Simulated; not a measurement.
## Relaxing lead (fcc)

Theory: DFT, r2SCAN, plane waves (500 eV) with PAW, scalar-relativistic. The PAW files were generated under PBE, with cores re-solved for the functional.

k-point mesh 11×11×11, Fermi-Dirac smearing 0.1 eV, no spin polarisation. Cell and atoms relax.

Starting structure:

```yaml
crystal:
  lattice:
    - [0.0, 2.47525, 2.47525]
    - [2.47525, 0.0, 2.47525]
    - [2.47525, 2.47525, 0.0]
  atoms:
    - { symbol: Pb, position: [0.0, 0.0, 0.0] }
hamiltonian:
  xc: r2scan
  pseudopotentials:
    kind: paw
    paw:
      Pb: "pseudopotentials/Pb.paw"
basis:
  ecutwfc: 500
  fft_grid_basis: typed
kpoints:
  mp_grid: { grid: [11, 11, 11], shift: [0, 0, 0] }
magnetization:
  spin_polarized: false
scf:
  occupations: { method: fermi_dirac, width: 0.1 }
relax:
  max_steps: 60
  f_tol: 0.01
  cell: {}
```

Q: What cell does the relaxation end in?

A: Fm-3m with a = 4.989 Å; 31.05 Å³ per atom against 30.33 at the start (2.4 %).

Q: How much energy does the relaxation gain?

A: 2.4 meV per atom.

Cost: the r2SCAN relaxation behind this needed 13 s of wall time on one thread (processor not recorded). The program was a development build.
